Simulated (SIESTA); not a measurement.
Crystal: ScC.

```xyz
2
Lattice="0.0000 2.3429 2.3429 2.3429 0.0000 2.3429 2.3429 2.3429 0.0000" Properties=species:S:1:pos:R:3 pbc="T T T"
Sc    0.0000    0.0000    0.0000
C     2.3429    2.3429    2.3429
```

The cell comes from a database or a generator and needn't be the stable form of this composition.

```yaml
Program: SIESTA 5.4.2
Task: single point
Functional: PBE
Potentials_or_basis: PseudoDojo 0.4 standard (PBE files)
Basis: DZP (energy shift 0.002 Ry; radii capped at 9.5 bohr)
Grid_cutoff: 800 Ry
Energy_shift: 0.002 Ry
k_mesh: 10 × 10 × 10
Occupations: fermi-dirac, width 0.05 eV
Spin: no spin polarisation
```

On this cell: pressure -0.2 GPa; largest force zero by symmetry; band gap on the k mesh none (metal or under the smearing width).

The same run follows on a disturbed copy (atoms moved at random, drawn with an rms of 0.05 Å):

```
Sc C
1.0
     0.00000    2.34287    2.34287
     2.34287    0.00000    2.34287
     2.34287    2.34287    0.00000
Sc C
1 1
Direct
  0.00623 0.99861 0.00765
  0.49229 0.51398 0.50625
```

Question: What changes?

Answer: The energy (extrapolated to zero smearing) moves by +2.9 meV/atom; pressure -0.2 GPa; largest force 0.258 eV/Å; band gap on the k mesh none (metal or under the smearing width).

Forces on the atoms (eV/Å):
```
Sc   0.173 -0.190  0.018
C   -0.171  0.190 -0.018
```

Stress tensor (GPa, compression positive):
```
-0.10  0.05 -0.01
 0.05 -0.05  0.00
-0.01  0.00 -0.35
```

Caveats: semicore shells carry a single zeta, which can move pressures by several GPa and volumes by a few percent; the basis of atomic orbitals isn't converged, which shifts pressures, moduli and gaps.

Of two timed runs behind this (PBE single point; inputs of 2 atoms), the shorter took 72 s of wall time and the longer 75 s, on one thread of Arm Neoverse V2. Launch command of the longer: `siesta < ScC.fdf > ScC.out 2>&1`. The hosts were shared with other jobs.
